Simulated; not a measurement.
Si2Mo: stiffness from a series of strains

```
CELL_PARAMETERS angstrom
-1.60000 1.60000 3.93050
1.60000 -1.60000 3.93050
1.60000 1.60000 -3.93050
ATOMIC_POSITIONS crystal
Si 0.33300 0.33300 0.00000
Si 0.66700 0.66700 0.00000
Mo 0.00000 0.00000 0.00000
```

Atom numbers follow the list: Si1, Si2, Mo3.

The cell is COD entry 1010282, as deposited and not checked against the literature; nothing was relaxed. It is an old determination, and later ones may differ.

These are results of an electronic-structure code, DFT, PBE, all-electron LAPW, scalar-relativistic, not measurements.

Settings: a Γ-centred 12×12×16 k mesh, Fermi–Dirac smearing of 0.03 eV, basis error target 1 meV/atom, no spin polarisation; this mesh doesn't keep the crystal's whole symmetry, which leaves small spurious terms.

The strain is applied along the Cartesian axes of the cell as listed (γ is the engineering shear, twice εxy = εyz = εzx). Fractional coordinates are held (clamped ions).

σ is the change of stress from the unstrained cell, whose pressure is 2.26 GPa (positive in compression); in σ tension is positive, so slopes are stress–strain coefficients at that pressure. In a metal the k mesh adds noise.

Only quantities that a quadratic follows smoothly over the whole series are listed; rougher ones are left out.

```
      γ  σxy (GPa)  σyz (GPa)
-0.0300      -6.24      -6.46
-0.0200      -4.07      -4.22
 0.0000       0.00       0.00
 0.0100       1.93       1.98
 0.0200       3.76       3.88
 0.0300       5.49       5.69
```

**Question.** Fit the series and read off the stiffness at zero strain.

**Answer.** Least-squares fits y = p0 + p1 x + p2 x² to the rows give σxy (GPa): p1 = 196, p2 = -430; σyz (GPa): p1 = 202, p2 = -430.

**Question.** One run, at γ = -0.0100, is withheld. Predict its row.

**Answer.** The fits give -1.99, -2.07; the run gave -2.00, -2.07.

Time and hardware: 7 timed runs behind this (inputs of 3 atoms) needed 85 s to 3.1 min of wall time each (median 2.3 min), on one thread of Arm Neoverse V1 or Intel Xeon Platinum 8488C (Sapphire Rapids), where recorded. Launch command of the longest: `dft run input.yaml --threads 1 --pin off --max-ram 6144MiB --backend cpu --events-out ev --progress --plain --runs-dir out`. Some hosts were shared with other jobs. The program was a development build.
